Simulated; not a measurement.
CuPd (Pm-3m), a vibration from a frozen displacement

Method: DFT r2SCAN, scalar-relativistic, plane waves, PAW. The runs took a 500 eV cutoff, a Γ-centred 16×16×16 mesh and Gaussian smearing (0.15 eV). No spin polarisation. Energies are free energies at this smearing, counted from the undisturbed cell; pressure is positive in compression.

The undisturbed cell (as given, not relaxed at this level; it stands at -1.4 GPa, and it needn't be the usual structure):

```xyz
2
Lattice="2.9880 0.0000 0.0000 0.0000 2.9880 0.0000 0.0000 0.0000 2.9880" Properties=species:S:1:pos:R:3 pbc="T T T"
Cu    0.0000    0.0000    0.0000
Pd    1.4940    1.4940    1.4940
```

Every Cu atom is moved by x along the Cartesian unit vector (-0.577, -0.577, -0.577); the cell and all other atoms stay fixed. The cell's volume is 26.68 Å³; the moved atoms weigh 63.546 u together and the others 106.420 u. Some rows repeat others by symmetry and weren't run.

```
  x (Å)  ΔE (meV/cell) total force on the moved atoms along the move (eV/Å) pressure (GPa)
-0.5000        1120.19                                                5.9212         21.0182
-0.4375         794.74                                                4.5473         15.0743
-0.3750         545.85                                                3.4589         10.2815
-0.3125         357.80                                                2.5910          6.4733
-0.2500         218.44                                                1.8931          3.5187
-0.1875         118.52                                                1.3221          1.3147
-0.1250          51.37                                                0.8383         -0.2134
-0.0625          12.66                                                0.4070         -1.1132
 0.0000           0.00                                                0.0000         -1.4104
 0.0625          12.66                                               -0.4070         -1.1132
 0.1250          51.37                                               -0.8383         -0.2134
 0.1875         118.52                                               -1.3221          1.3147
 0.2500         218.44                                               -1.8931          3.5187
 0.3125         357.80                                               -2.5910          6.4733
 0.3750         545.85                                               -3.4589         10.2815
 0.4375         794.74                                               -4.5473         15.0743
 0.5000        1120.19                                               -5.9212         21.0182
```

**Question.** What frequency belongs to this motion?

**Answer.** The force constant is k = −dF/dx = 6.513 eV/Å², from the parabola through x = -0.0625, 0 and 0.0625. In every cell the moved atoms swing against the rest, so the mass is μ = m₁m₂/(m₁ + m₂) = 39.788 u, and ν̃ = 521.5 cm⁻¹ × √(|k|/μ) = 211 cm⁻¹, at this cell's pressure of -1.4 GPa. To first order in x, and within 1 %, the force on every atom lies along the move and, within each of the two groups, in proportion to the atom's mass, so this is itself a mode at the zone centre of this cell.

**Question.** How far does the harmonic law reach?

**Answer.** At x = -0.500 Å, kx²/2 = 814.06 meV against the computed 1120.19 meV (+37.6 %): the well stiffens in this direction at large amplitude.

**Question.** The pressure changes with x². What does that say about the frequency under compression?

**Answer.** With E = k(V)x²/2, k ∝ V^(−2γ) and x scaling with the cell as V^(1/3), P − P0 = −∂E/∂V = (2γ − 2/3) ΔE/V. At x = 0.1250 Å, V(P − P0) = 26.68 × 1.19696 / 160.2 eV = 199.30 meV and ΔE = 51.37 meV, so γ = 1/3 + V(P − P0)/(2ΔE) = 2.27. This is the Grüneisen parameter of the motion under uniform scaling of the cell: shrinking the cell evenly by 1 % in volume raises the frequency by about 2.27 %.

In a metal these slopes depend on the k mesh and the smearing.

Time and hardware: 9 of the runs behind this (r2SCAN single point; inputs of 2 atoms) took 15 to 67 s of wall time each (median 51 s), on one thread of Arm Neoverse V2. Launch command: `dft run input.yaml --threads 1 --pin off --max-ram 2560MiB --backend cpu --events-out ev --progress --plain --runs-dir out`. The hosts were shared with other jobs. The program was a development build.
